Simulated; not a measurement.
Wanted: the native input for a run.

```yaml
Task: band structure
Functional: BLYP
Potentials_or_basis: built-in PAW
Cutoff: "420 eV (not typed: the program's choice for these potentials)"
k_mesh: 10 × 10 × 10
Occupations: fermi-dirac, width 0.05 eV
Spin: collinear spin, ferromagnetic start
Starting_moments: "[3.0, 0.0, 0.0, 0.0] μB"
Path: "[[\"G\", \"L\", \"B1\"], [\"B\", \"Z\", \"G\", \"X\"], [\"Q\", \"F\", \"P1\", \"Z\"], [\"L\", \"P\"]]"
Points_for_each_segment_of_the_path: 14
```

The system is NaCrO2.

```xyz
4
Lattice="1.4954 0.8634 5.2541 -1.4954 0.8634 5.2541 0.0000 -1.7267 5.2541" Properties=species:S:1:pos:R:3 pbc="T T T"
Cr    0.0000    0.0000    0.0000
Na    0.0000    0.0000    7.8812
O     0.0000    0.0000   11.5507
O     0.0000    0.0000    4.2116
```

The cell is a database's computed one.

One way to write it, as run:

input.yaml

```yaml
crystal:
  lattice:
    - [1.4954021916, 0.8633708579, 5.2541103959]
    - [-1.4954021916, 0.8633708579, 5.2541103959]
    - [0.0, -1.7267417157, 5.2541103959]
  atoms:
    - { symbol: Cr, position: [0.0, 0.0, 0.0], spin: 3.0 }
    - { symbol: Na, position: [0.5, 0.5, 0.5] }
    - { symbol: O, position: [0.73280372, 0.73280372, 0.73280372] }
    - { symbol: O, position: [0.26719628, 0.26719628, 0.26719628] }
hamiltonian:
  xc: blyp
  pseudopotentials: { kind: paw }
magnetization:
  spin_polarized: true
kpoints:
  mp_grid: { grid: [10, 10, 10] }
  band_path:
    path:
      - [[0.0, 0.0, 0.0], [0.5, 0.0, 0.0], [0.5, 0.1846680187, -0.1846680187]]
      - [[0.8153319813, 0.5, 0.1846680187], [0.5, 0.5, 0.5], [0.0, 0.0, 0.0], [0.3423340093, 0.0, -0.3423340093]]
      - [[0.6576659907, 0.3423340093, 0.0], [0.5, 0.5, 0.0], [0.6576659907, 0.6576659907, 0.1846680187], [0.5, 0.5, 0.5]]
      - [[0.5, 0.0, 0.0], [0.8153319813, 0.3423340093, 0.3423340093]]
    npoints: 14
scf:
  occupations: { method: fermi_dirac, width: 0.05 }
  n_extra_bands: 10
output:
  forces: true
  stress: true
  eigenvalues: true
  fatbands: true
  write_density: true
  write_potential: true
  elf: true
  volumetric_format: npy
```

Potentials or basis: built-in PAW.

Run with:

```bash
$ dft run input.yaml --threads 2 --pin off --max-ram 5632MiB --backend cpu --events-out ev --progress --plain --runs-dir out
```

It gave:

The pressure is 8.8 GPa, the largest force is 0.193 eV/Å and the band gap on the k mesh is 1.24 eV, indirect (least direct gap 1.47 eV). The band gap along the path is 1.26 eV, indirect (least direct gap 1.47 eV), the net moment is 3.00 μB per cell and the absolute moment is 3.02 μB per cell. The site moments are Cr +2.42; Na +0.00; O +0.04 μB.

Caveat: the pressure holds a Pulay correction of +0.8 GPa for the finite cutoff; a cell with one magnetic atom can't hold antiferromagnetic order, which such compounds often take; the PAW data sets come from PBE, with cores solved anew for the run's functional, which leaves a small shift of forces and pressure.

Wall time 4.7 s on 2 threads of AMD EPYC 9R45 96-Core Processor (Zen 5), with other jobs on the host, peak memory 0.54 GiB.
